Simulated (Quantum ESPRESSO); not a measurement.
The system is KCl (Sylvite).

```
K Cl
1.0
     0.00000    3.14647    3.14647
     3.14647    0.00000    3.14647
     3.14647    3.14647    0.00000
K Cl
1 1
Cartesian
  0.0000 0.0000 0.0000
  3.1465 3.1465 3.1465
```

Program: Quantum ESPRESSO 7.5. Alike in all runs: cell as given. Hardware: 1 thread of Arm Neoverse V1 (shared host).

Problem. Order these runs on this cell by their wall time, lowest first.
A. task band structure; level PBE; potentials or basis PseudoDojo 0.4 FR PBE standard; spin SOC, no magnetisation; k mesh 7 × 7 × 7; cutoff (eV) 1007; smearing fermi-dirac 0.05 eV; SCF threshold 4e-10 Ry; mesh quality not flagged
B. task single point; level PBE0; potentials or basis SG15 PBE 1.2; spin off; k mesh 6 × 6 × 6; cutoff (eV) 952; smearing fixed; q mesh for exact exchange 3 × 3 × 3; cutoff for exact exchange 1904.8 eV; SCF threshold 1e-07 Ry; mesh quality coarse
C. task single point; level PBE0; potentials or basis SG15 PBE 1.2; spin off; k mesh 4 × 4 × 4; cutoff (eV) 952; smearing fixed; q mesh for exact exchange 2 × 2 × 2; cutoff for exact exchange 1904.8 eV; SCF threshold 1e-07 Ry; mesh quality coarse
D. task single point; level PBE; potentials or basis SG15 PBE 1.2; spin off; k mesh 5 × 5 × 5; cutoff (eV) 952; smearing fermi-dirac 0.05 eV; SCF threshold 4e-10 Ry; mesh quality not flagged
E. task band structure; level PBE; potentials or basis PseudoDojo 0.4.1 SR PBE standard; spin off; k mesh 7 × 7 × 7; cutoff (eV) 1007; smearing fermi-dirac 0.05 eV; SCF threshold 4e-10 Ry; mesh quality not flagged

Solution. D (6.5 s), C (40 s), E (110 s), B (250 s), A (510 s).

Caveats: some runs use coarse meshes.

Not every run made on this cell is shown here.
